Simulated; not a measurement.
**Mechanical response of ZrO$_{2}$ (P4_2/nmc)**

```yaml
crystal:
  lattice:
    - [3.60146, 0.00000, 0.00000]
    - [0.00000, 3.60146, 0.00000]
    - [0.00000, 0.00000, 5.22813]
  atoms:
    - { symbol: Zr, position: [0.00000, 0.00000, 0.00000] }
    - { symbol: Zr, position: [0.50000, 0.50000, 0.50000] }
    - { symbol: O, position: [0.00000, 0.50000, 0.19678] }
    - { symbol: O, position: [0.00000, 0.50000, 0.69678] }
    - { symbol: O, position: [0.50000, 0.00000, 0.30322] }
    - { symbol: O, position: [0.50000, 0.00000, 0.80322] }
```

The conventional cell has a = 3.601 Å, b = 3.601 Å, c = 5.228 Å, α = 90.00°, β = 90.00°, γ = 90.00°. Around Zr (atom 1) lie 4 O at 2.07 Å. O (atom 3) has 2 Zr at 2.07 Å as nearest neighbours.

Unless marked otherwise, the numbers come from r²SCAN, all-electron LAPW, scalar-relativistic. k mesh 6×6×4, strains of ±0.008, fixed occupations, basis error target 0.5 meV/atom. The cell was relaxed by PAW under this functional.

The cell is tetragonal and carries a residual pressure of -0.09 GPa at this level. Each strain component that symmetry leaves independent is applied at ±0.008, the ions relax wherever a strain frees them, and the stress (tension positive, GPa) is read. Shears are engineering strains, γ = 2ε.

```json
{"strain": "xx", "size": "-0.008", "σxx": "-2.9628", "σyy": "-1.7422", "σzz": "-0.4707", "σyz": "0.0000", "σxz": "0.0000", "σxy": "0.0000"}
{"strain": "xx", "size": "+0.008", "σxx": "3.0269", "σyy": "1.8950", "σzz": "0.5223", "σyz": "0.0000", "σxz": "0.0000", "σxy": "0.0000"}
{"strain": "zz", "size": "-0.008", "σxx": "-0.4080", "σyy": "-0.4080", "σzz": "-2.4290", "σyz": "0.0000", "σxz": "0.0000", "σxy": "0.0000"}
{"strain": "zz", "size": "+0.008", "σxx": "0.5856", "σyy": "0.5856", "σzz": "2.3190", "σyz": "0.0000", "σxz": "0.0000", "σxy": "0.0000"}
{"strain": "yz", "size": "-0.008", "σxx": "0.1037", "σyy": "0.0712", "σzz": "0.0252", "σyz": "-0.2120", "σxz": "0.0000", "σxy": "0.0000"}
{"strain": "yz", "size": "+0.008", "σxx": "0.1037", "σyy": "0.0712", "σzz": "0.0253", "σyz": "0.2120", "σxz": "0.0000", "σxy": "0.0000"}
{"strain": "xy", "size": "-0.008", "σxx": "0.1022", "σyy": "0.1022", "σzz": "0.0341", "σyz": "0.0000", "σxz": "0.0000", "σxy": "-1.3681"}
{"strain": "xy", "size": "+0.008", "σxx": "0.1022", "σyy": "0.1022", "σzz": "0.0341", "σyz": "0.0000", "σxz": "0.0000", "σxy": "1.3681"}
```

A central difference gives one constant, for example C11 ≈ (3.0269 − (-2.9628))/(0.016) = 374.4 GPa; the program then imposes the crystal's symmetry on the whole matrix.

(1) What are the independent elastic constants?

(2) Is the crystal stable against homogeneous strain?

(3) What moduli does a random aggregate of grains have?

(4) With the density of 6.035 g/cm³, how fast does sound travel, and what Debye temperature follows?

(5) How far do the constants move if PAW replaces LAPW in the same cell?

(6) How do the constants change if the ions are clamped to the homogeneous strain?

Answers

(1) C11 = 374.4, C12 = 227.3, C13 = 62.1, C33 = 296.8, C44 = 26.5, C66 = 171.0 GPa.

(2) The least eigenvalue of the 6×6 matrix is 26.5 GPa, so yes.

(3) Voigt and Reuss bounds: B from 180.4 to 194.3 and G from 49.1 to 91.1 GPa; their means are B = 187.3 and G = 70.1 GPa. Then E = 9BG/(3B + G) = 187.0 GPa, ν = (3B − 2G)/(6B + 2G) = 0.334 and B/G = 2.67, on the ductile side of Pugh's 1.75 (a rule of thumb, made for metals; it doesn't predict ductility here).

(4) 

```csv
direction,slow (m/s),middle (m/s),fast (m/s)
x,2095,5323,7876
y,2095,5323,7876
z,2095,2095,7012
```

The mean of v⁻³ over directions and branches gives v_m = 3542 m/s and θ_D = (ħ/k_B) v_m (6π²n)^(1/3) = 470 K, n being atoms per volume. Young's modulus spans 89 to 429 GPa over directions, and the universal anisotropy index is 4.34.

(5) 

```tsv
constant	LAPW (GPa)	PAW (GPa)	difference
C11	374.4	374.9	0.5
C12	227.3	227.9	0.6
C13	62.1	63.0	0.9
C33	296.8	298.0	1.2
C44	26.5	27.2	0.7
C66	171.0	171.0	0.0
```

(6) Clamped values, with the change against relaxed ions: C11 = 450.4 (+76.0), C12 = 202.5 (-24.9), C13 = 121.3 (+59.2), C33 = 434.1 (+137.4), C44 = 88.8 (+62.3), C66 = 171.2 (+0.2) GPa.

Limits of these numbers: this form is stable only when hot or under pressure; cold crystals distort or take another structure; the frozen-core PAW files of the compared runs were fitted under PBE, their cores solved anew for this functional.

Run times: 3 timed runs behind this (r2SCAN elastic-constant; inputs of 6 atoms) needed 1.9 to 13 min of wall time each, on 2 threads of Intel Xeon 6975P-C (Granite Rapids). Launch command: `dft run input.yaml --threads 2 --pin off --max-ram 6144MiB --backend cpu --events-out ev --progress --plain --runs-dir out`. The hosts were shared, and the program was a development build.
